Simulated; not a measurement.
**⁴⁷Ti fingerprints of the forms of Ca2TiAlSi2O9F**

Method: Kohn–Sham DFT, PBE, plane waves and PAW, scalar-relativistic, 420 eV cutoff. Q(⁴⁷Ti) = 302.0 mb, I = 5/2. The cells come from the Materials Project (computed, not necessarily observed phases), with the atoms as given. Spin–orbit coupling is left out.

Q: Rank the structures by their largest ⁴⁷Ti |C_Q|, smallest first.
A.
Ca2TiAlSi2O9F
```cif
data_Ca2TiAlSi2O9F
_symmetry_space_group_name_H-M 'P-1'
_symmetry_Int_Tables_number 2
_cell_length_a 5.4450
_cell_length_b 7.0913
_cell_length_c 10.4186
_cell_angle_alpha 106.501
_cell_angle_beta 94.111
_cell_angle_gamma 104.580
loop_
_atom_site_label
_atom_site_type_symbol
_atom_site_symmetry_multiplicity
_atom_site_Wyckoff_symbol
_atom_site_fract_x
_atom_site_fract_y
_atom_site_fract_z
Ca1 Ca 2 i 0.9977 0.5837 0.8351
Ca2 Ca 2 i 0.5038 0.0842 0.3323
Ti5 Ti 1 b 0.0000 0.0000 0.5000
Ti6 Ti 1 g 0.0000 0.5000 0.5000
Al7 Al 1 e 0.5000 0.5000 0.0000
Al8 Al 1 d 0.5000 0.0000 0.0000
Si9 Si 2 i 0.0273 0.0933 0.8477
Si10 Si 2 i 0.5235 0.5903 0.3353
O13 O 2 i 0.2511 0.0214 0.1171
O14 O 2 i 0.1456 0.3350 0.9476
O15 O 2 i 0.7458 0.5368 0.6278
O16 O 2 i 0.4409 0.5913 0.1807
O17 O 2 i 0.2391 0.9617 0.8518
O18 O 2 i 0.6278 0.8264 0.4410
O21 O 2 i 0.8928 0.2158 0.4667
O22 O 2 i 0.9444 0.0954 0.6922
O23 O 2 i 0.7333 0.4588 0.3396
F F 2 i 0.3997 0.7151 0.9642
```
B.
Ca2TiAlSi2O9F
```cif
data_structure
_symmetry_space_group_name_H-M 'P1'
_symmetry_Int_Tables_number 1
_cell_length_a 5.4251
_cell_length_b 5.4700
_cell_length_c 7.1489
_cell_angle_alpha 104.890
_cell_angle_beta 104.393
_cell_angle_gamma 105.621
_cell_volume 185.58
loop_
_atom_site_label
_atom_site_type_symbol
_atom_site_symmetry_multiplicity
_atom_site_Wyckoff_symbol
_atom_site_fract_x
_atom_site_fract_y
_atom_site_fract_z
_atom_site_occupancy
Ca1 Ca 1 a 0.17100 0.84010 0.75570 1
Ca2 Ca 1 a 0.82875 0.16149 0.24437 1
Ti1 Ti 1 a 0.50617 0.49336 0.47818 1
Al1 Al 1 a 0.50106 0.49889 0.00419 1
Si1 Si 1 a 0.17849 0.81020 0.24471 1
Si2 Si 1 a 0.82005 0.19080 0.75685 1
O1 O 1 a 0.60641 0.19692 0.88454 1
O2 O 1 a 0.18792 0.60984 0.38528 1
O3 O 1 a 0.39038 0.80412 0.11470 1
O4 O 1 a 0.81385 0.39265 0.61860 1
O5 O 1 a 0.25304 0.12005 0.40772 1
O6 O 1 a 0.13002 0.25940 0.90800 1
O7 O 1 a 0.74372 0.87935 0.59865 1
O8 O 1 a 0.86960 0.74147 0.09027 1
O9 O 1 a 0.56954 0.42894 0.24652 1
F1 F 1 a 0.43001 0.57242 0.76172 1
```

A: B (17.3 MHz), A (66.7 MHz).

Of two timed runs behind this (inputs of 16 to 32 atoms), the shorter took 79 s of wall time and the longer 1.8 min, on one thread of Arm Neoverse V1 or Intel Xeon Platinum 8259CL (Skylake/Cascade Lake). Launch command: `dft run input.yaml --threads 1 --pin off --max-ram 2560MiB --backend cpu --events-out ev --progress --plain --runs-dir out`. The hosts were shared, so the times are rough. The program was a development build.
